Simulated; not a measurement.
# MnPt: checking an input

We look at MnPt: a measured crystal structure (space group P4/mmm), with 2 atoms per cell. Source: COD entry 1522760; it may be a high-temperature, high-pressure or metastable form.

Method: DFT, PBE, PAW, plane waves, scalar-relativistic (development build ahead of 0.2.0).

```yaml
crystal:
  lattice:
    - [2.827, 0.0, 0.0]
    - [0.0, 2.827, 0.0]
    - [0.0, 0.0, 3.669]
  atoms:
    - { symbol: Mn, position: [0.0, 0.0, 0.0], spin: 4.5 }
    - { symbol: Pt, position: [0.5, 0.5, 0.5] }
magnetization:
  spin_polarized: true
hamiltonian:
  xc: pbe
  pseudopotentials: { kind: paw }
basis:
  ecutwfc: 420
kpoints:
  mp_grid: { grid: [10, 10, 8] }
scf:
  occupations: { method: fermi_dirac, width: 0.1 }
  lower_state_search: "off"
  algorithm: density_mixing
  max_iter: 60
  mixing: { algorithm: anderson, ndim: 8, beta: 1.5 }
output:
  forces: true
  stress: true
```

With one magnetic atom in the cell its copies can only be parallel; orders in a larger cell may lie lower. Only one magnetic start was run, with no search, so the state need not be the lowest.

Command:
```sh
dft run input.yaml --threads 2 --pin off --max-ram 5120MiB --backend cpu --events-out ev --progress --plain --runs-dir out
```

Machine: 2 threads of Intel(R) Xeon(R) Platinum 8175M CPU @ 2.50GHz (Skylake/Cascade Lake), with other jobs on the host.

**Question.** Does the program run this input?

**Answer.** No, it refuses it: invalid value for `scf.mixing.beta`: must be finite and in (0, 1]; got 1.5

**Question.** What has to change?

**Answer.** The setting at fault is “Anderson, β 1.5, history 8”: with the default settings (MSR1 mixing, preconditioner none) the same cell converges in 11 iterations, spin-polarised, site moments Mn1 3.70, Pt2 0.36 μB, total 4.14 μB per cell, no gap on the k-mesh. Changes that cure it: β lowered to 0.375 (14 iterations).
